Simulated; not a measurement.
Input and command of a calculation (plane waves; scalar-relativistic PAW potentials unless the input names others):

```yaml
crystal:
  lattice:
    - [-3.209522032, -1.8530184092, 3.4939788749]
    - [3.209522032, -1.8530184092, 3.4939788749]
    - [0.0, 3.7060368183, 3.4939788749]
  atoms:
    - { symbol: Mg, position: [-0.0079835457, 0.0019707029, -0.0087980529] }
    - { symbol: Mg, position: [0.5086657253, 0.5037322615, 0.0020173632] }
    - { symbol: Mg, position: [0.4907347817, 0.0088366168, 0.4992971891] }
    - { symbol: Mg, position: [-0.008296168, 0.5041275291, 0.4993833321] }
    - { symbol: O, position: [0.4338225266, 0.424250981, 0.4368505265] }
    - { symbol: O, position: [0.9308941154, 0.927132037, 0.4310342472] }
    - { symbol: O, position: [0.9467653684, 0.4227753127, 0.9248320613] }
    - { symbol: O, position: [0.4239247439, 0.9255649661, 0.9314448158] }
    - { symbol: O, position: [0.5700404824, 0.5694519749, 0.5697452244] }
    - { symbol: O, position: [0.0758993046, 0.0689967431, 0.5709023517] }
    - { symbol: O, position: [0.074457114, 0.5712246258, 0.0622622154] }
    - { symbol: O, position: [0.5610755514, 0.0719362489, 0.0810287263] }
basis:
  ecutwfc: 420
kpoints:
  mp_grid: { grid: [6, 6, 6], kspacing: 0.3 }
hamiltonian:
  xc: lda
scf:
  occupations: { method: gaussian, width: 0.05 }
  max_iter: 50
output:
  forces: true
  eigenvalues: true
  stress: true
```

```bash
dft run input.yaml --threads 2 --pin off --max-ram 5120MiB --backend cpu --events-out ev --progress --plain --runs-dir out
```

Problem. What is wrong with this input?

Solution. The program refuses it, because of a mesh typed together with a spacing (kpoints.mp_grid.kspacing: not typed → 0.3). Without that key it is accepted.

Abridged log:
```
Error: invalid value for `kpoints.mp_grid.kspacing`: mutually exclusive with `grid` — set one or the other
```